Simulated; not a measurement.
A surface is cut from this relaxed crystal of WO$_{2}$:

```cif
data_structure
_symmetry_space_group_name_H-M 'P4_2/mnm'
_symmetry_Int_Tables_number 136
_cell_length_a 4.9552
_cell_length_b 4.9552
_cell_length_c 2.6697
_cell_angle_alpha 90.000
_cell_angle_beta 90.000
_cell_angle_gamma 90.000
_cell_volume 65.55
loop_
_atom_site_label
_atom_site_type_symbol
_atom_site_symmetry_multiplicity
_atom_site_Wyckoff_symbol
_atom_site_fract_x
_atom_site_fract_y
_atom_site_fract_z
_atom_site_occupancy
W1 W 2 a 0.00000 0.00000 0.00000 1
O1 O 4 f 0.28032 0.28032 0.00000 1
```

Miller indices refer to the conventional cell of P4_2/mnm (No. 136), a = 4.955 Å, b = 4.955 Å, c = 2.670 Å, α = 90.00°, β = 90.00°, γ = 90.00°.

The (110) slab of 12 planes, 12.5 Å thick with 15 Å of vacuum as cut; outer planes WO (top) and O (bottom).

These are results of DFT PBEsol, scalar-relativistic, plane waves, PAW, not measurements. Cutoff 420 eV; k points 13×5×1 on the computed 24-atom cell (Γ-centred); Gaussian smearing, width 0.10 eV; no spin polarisation. A dipole correction removes the field between periodic images along c.

With the atoms at the bulk's places:

```
Surface energy (mean of both faces)   : 3.32 J/m²
Work function                         : 4.12 eV (top), 8.65 eV (bottom)
Dipole of the slab along +c, per cell : 0.47 e·Å
```

Q: What changes when all atoms relax within this surface cell and its symmetry?

A: The energy falls by 0.963 J/m² a face, and the largest move is 0.19 Å.

- Surface energy (mean of both faces): 2.36 J/m²
- Work function: 3.86 eV (top), 7.22 eV (bottom)
- Dipole of the slab along +c, per cell: 0.35 e·Å

```
plane (bottom to top) atoms spacing to next, bulk (Å) relaxed (Å) change (%) rumpling (Å)
                    1      O                      0.425        0.429        +0.9         0.000
                    2      O                      1.539        1.427        -7.3         0.000
                    3   W2O2                      1.539        1.526        -0.9         0.273
                    4      O                      0.425        0.498       +17.2         0.000
                    5      O                      1.539        1.471        -4.4         0.000
                    6   W2O2                      1.539        1.569        +1.9         0.043
                    7      O                      0.425        0.385        -9.4         0.000
                    8      O                      1.539        1.551        +0.8         0.000
                    9   W2O2                      1.539        1.538        -0.1         0.057
                   10      O                      0.425        0.474       +11.6         0.000
                   11      O                      1.539        1.584        +2.9         0.000
                   12   W2O2                                                             0.315
```

Spin-orbit coupling is left out, which matters for the bands of heavy elements. Spin polarisation was left out, and a magnetic state may lie lower. In some of the runs charge leaks into the vacuum, so their work functions can be off.

Wall time of the runs, where recorded: PBEsol cell relaxation (6 atoms), 6.4 s on 4 threads; PBEsol single point (2 runs, 6 to 24 atoms), 4.3 to 56 s each on 2 threads; PBEsol relaxation (24 atoms), 7 min on 2 threads. They ran on AMD EPYC 9R45 (Zen 5) or Arm Neoverse V1 (where recorded). This isn't a like-for-like benchmark. Some hosts were shared with other jobs. The program was a development build.
